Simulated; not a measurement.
Method: DFT PBE, scalar-relativistic, plane waves, PAW. Settings: cutoff 420 eV, Γ-centred meshes spaced at most about 0.3 Å⁻¹, and about 0.25 Å⁻¹ or finer for metals (2π included), Gaussian smearing. No spin polarisation.

Temperature and zero-point effects are left out.

Problem. Order these relaxed structures of Mg₃As₂ by energy, lowest first, with the energy over the lowest of them.
A.

```cif
data_structure
_symmetry_space_group_name_H-M 'Pm-3m'
_symmetry_Int_Tables_number 221
_cell_length_a 4.9218
_cell_length_b 4.9218
_cell_length_c 4.9218
_cell_angle_alpha 90.000
_cell_angle_beta 90.000
_cell_angle_gamma 90.000
_cell_volume 119.23
loop_
_atom_site_label
_atom_site_type_symbol
_atom_site_symmetry_multiplicity
_atom_site_Wyckoff_symbol
_atom_site_fract_x
_atom_site_fract_y
_atom_site_fract_z
_atom_site_occupancy
Mg1 Mg 3 d 0.50000 0.00000 0.00000 1
As1 As 1 b 0.50000 0.50000 0.50000 1
As2 As 1 a 0.00000 0.00000 0.00000 1
```

B.

```cif
data_structure
_symmetry_space_group_name_H-M 'Ia-3'
_symmetry_Int_Tables_number 206
_cell_length_a 12.4635
_cell_length_b 12.4635
_cell_length_c 12.4635
_cell_angle_alpha 90.000
_cell_angle_beta 90.000
_cell_angle_gamma 90.000
_cell_volume 1936.07
loop_
_atom_site_label
_atom_site_type_symbol
_atom_site_symmetry_multiplicity
_atom_site_Wyckoff_symbol
_atom_site_fract_x
_atom_site_fract_y
_atom_site_fract_z
_atom_site_occupancy
Mg1 Mg 48 e 0.14484 0.87915 0.61409 1
As1 As 24 d 0.00000 0.25000 0.47809 1
As2 As 8 b 0.75000 0.25000 0.25000 1
```

C.

```cif
data_structure
_symmetry_space_group_name_H-M 'Pn-3m:1'
_symmetry_Int_Tables_number 224
_cell_length_a 6.2149
_cell_length_b 6.2149
_cell_length_c 6.2149
_cell_angle_alpha 90.000
_cell_angle_beta 90.000
_cell_angle_gamma 90.000
_cell_volume 240.05
loop_
_atom_site_label
_atom_site_type_symbol
_atom_site_symmetry_multiplicity
_atom_site_Wyckoff_symbol
_atom_site_fract_x
_atom_site_fract_y
_atom_site_fract_z
_atom_site_occupancy
Mg1 Mg 6 d 0.00000 0.50000 0.50000 1
As1 As 4 b 0.25000 0.25000 0.25000 1
```

D.

```cif
data_structure
_symmetry_space_group_name_H-M 'P-3m1'
_symmetry_Int_Tables_number 164
_cell_length_a 4.2957
_cell_length_b 4.2957
_cell_length_c 6.7653
_cell_angle_alpha 90.000
_cell_angle_beta 90.000
_cell_angle_gamma 120.000
_cell_volume 108.11
loop_
_atom_site_label
_atom_site_type_symbol
_atom_site_symmetry_multiplicity
_atom_site_Wyckoff_symbol
_atom_site_fract_x
_atom_site_fract_y
_atom_site_fract_z
_atom_site_occupancy
Mg1 Mg 1 a 0.00000 0.00000 0.00000 1
Mg2 Mg 2 d 0.33333 0.66667 0.64139 1
As1 As 2 d 0.33333 0.66667 0.23073 1
```

Solution. B (0 meV/atom), D (19 meV/atom), C (166 meV/atom), A (472 meV/atom). Forms: B Ia-3; D anti-La2O3 (A sesquioxide) type, P-3m1; C Pn-3m; A Pm-3m. Counting As atoms around Mg (those within 1.25 times the shortest such distance or 1.15 times the sum of covalent radii; a slash parts the counts of unlike sites): B has Mg 4; D has Mg 4/6; C has Mg 4; A has Mg 2. Origin: A, invented; B, reached from a Materials Project cell; C and D, each reached from a cell as deposited in COD.

For metals, differences of a few meV/atom aren't resolved. Cells relaxed within their symmetry can be saddle points. Some structure types and database cells were kept out of the candidates from the start, so a known form may be missing.
